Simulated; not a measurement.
**MnRh: spin order and energy**

```xyz
2
Lattice="3.0275 0.0000 0.0000 0.0000 3.0275 0.0000 0.0000 0.0000 3.0275" Properties=species:S:1:pos:R:3 pbc="T T T"
Mn    0.0000    0.0000    0.0000
Rh    1.5137    1.5137    1.5137
```

Atoms are numbered in the order listed.

The conventional cell has a = 3.027 Å, b = 3.027 Å, c = 3.027 Å, α = 90.00°, β = 90.00°, γ = 90.00°. Mn (atom 1) is surrounded by 8 Rh at 2.62 Å. Around Rh (atom 2) lie 8 Mn at 2.62 Å.

Structure from Materials Project entry mp-417 (possibly hypothetical), not relaxed further.

Other magnetic orders may lie lower; this is the state that the run reached.

Computed with DFT, PBE, all-electron LAPW, scalar-relativistic.

Sampling and basis: a Γ-centred 11×11×11 k mesh, Fermi–Dirac smearing of 0.05 eV, basis error target 1 meV/atom. PBE unless a row says otherwise.

Energies are extrapolated to zero smearing; site moments are those inside atomic spheres.

```json
{"run": "ferromagnetic start", "E − E(first) (meV/atom)": "0", "spin moment Mn1 (μB)": "3.51", "spin moment Rh2 (μB)": "0.53", "cell spin moment (μB)": "4.06", "gap (eV)": "none", "P (GPa)": "0.8"}
{"run": "antiferromagnetic start", "E − E(first) (meV/atom)": "0", "spin moment Mn1 (μB)": "3.51", "spin moment Rh2 (μB)": "0.53", "cell spin moment (μB)": "4.06", "gap (eV)": "none", "P (GPa)": "0.8"}
{"run": "no spin polarisation", "E − E(first) (meV/atom)": "?", "spin moment Mn1 (μB)": "0", "spin moment Rh2 (μB)": "0", "cell spin moment (μB)": "0", "gap (eV)": "none", "P (GPa)": "?"}
{"run": "spin-orbit coupling on", "E − E(first) (meV/atom)": "–", "spin moment Mn1 (μB)": "–", "spin moment Rh2 (μB)": "–", "cell spin moment (μB)": "4.05", "gap (eV)": "none", "P (GPa)": "0.9"}
```

(1) Fill in "E − E(first) (meV/atom)" for the row "no spin polarisation".

(2) What belongs in the row "no spin polarisation", column "P (GPa)"?

From crystal-made all-electron datasets, the contact spin densities (averaged over the Thomson radius about each nucleus) in the first state are Mn1 -2.45, Rh2 -5.31 e/Å³ (up less down).

(3) What Fermi-contact hyperfine field is that at Rh2?

## Answers

(1) 620.

(2) -16.8.

(3) B = (2μ0/3) μB ρs(0) = 7.769 T·Å³ × (-5.31) = -41.3 T, opposed to the magnetisation of the spin-up electrons. Orbital and dipolar fields aren't included.

Run times: 5 timed runs behind this (inputs of 2 atoms) took 17 s to 17 min of wall time each (median 34 s), on one thread of AMD EPYC 9R45 (Zen 5) or Arm Neoverse N1. Launch command: `dft run input.yaml --threads 1 --pin off --max-ram 3072MiB --backend cpu --events-out ev --progress --plain --runs-dir out`. The hosts were shared, so the times are rough. The program was a development build.
